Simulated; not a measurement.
Crystal: Cd2SeS.

```
Cd Se S
1.0
     4.29765    0.00000    0.00000
    -2.14883    3.72188    0.00000
     0.00000    0.00000    7.00787
Cd Se S
2 1 1
Direct
  0.33333 0.66667 0.00964
  0.00000 0.00000 0.49023
  0.33333 0.66667 0.62575
  0.00000 0.00000 0.12238
```

The cell comes from a database or a generator and needn't be the stable form of this composition.

```yaml
Program: an electronic-structure code
Task: relaxation of cell and atoms
Functional: PBEsol
Potentials_or_basis: built-in PAW
Cutoff: "420 eV (not typed: the program's choice for these potentials)"
k_mesh: 7 × 7 × 4
Occupations: fermi-dirac, width 0.05 eV
Spin: no spin polarisation
```

At the start: volume 28.02 Å³/atom.

How do energy, volume and symmetry change on relaxing?

It ends after 5 steps and the volume is 26.37 Å³/atom (-5.9 %); space group P3m1 (No. 156, to 0.05 Å).

The path:
| step | energy change (eV) | largest force (eV/Å) | volume (Å³) |
| --- | --- | --- | --- |
| 1 | 0.0000 | 0.0314 | 112.09 |
| 2 | -0.0588 | 0.1182 | 103.73 |
| 3 | -0.0655 | 0.0091 | 105.69 |
| 4 | -0.0656 | 0.0074 | 105.49 |
| 5 | -0.0646 | 0.0074 | 105.49 |

Final structure:
```
Cd Se S
1.0
     4.20992    0.00000    0.00000
    -2.10496    3.64589    0.00000
     0.00000    0.00000    6.87274
Cd Se S
2 1 1
Cartesian
  0.0000 2.4306 0.0740
  0.0000 0.0000 3.3590
  0.0000 2.4306 4.3088
  0.0000 0.0000 0.8354
```

Caveat: the plane-wave basis is chosen anew once the cell has moved, so the energies of steps on either side of that aren't comparable; the PAW data sets come from PBE, with cores solved anew for the run's functional, which leaves a small shift of forces and pressure.

Run time: the PBEsol cell relaxation behind this (4 atoms in its input) needed 24 s on 2 threads of Arm Neoverse V2, with a peak memory of 0.42 GiB. Launch command: `dft run input.yaml --threads 2 --pin off --max-ram 5632MiB --backend cpu --events-out ev --progress --plain --runs-dir out`. The host was shared with other jobs. The program was a development build.
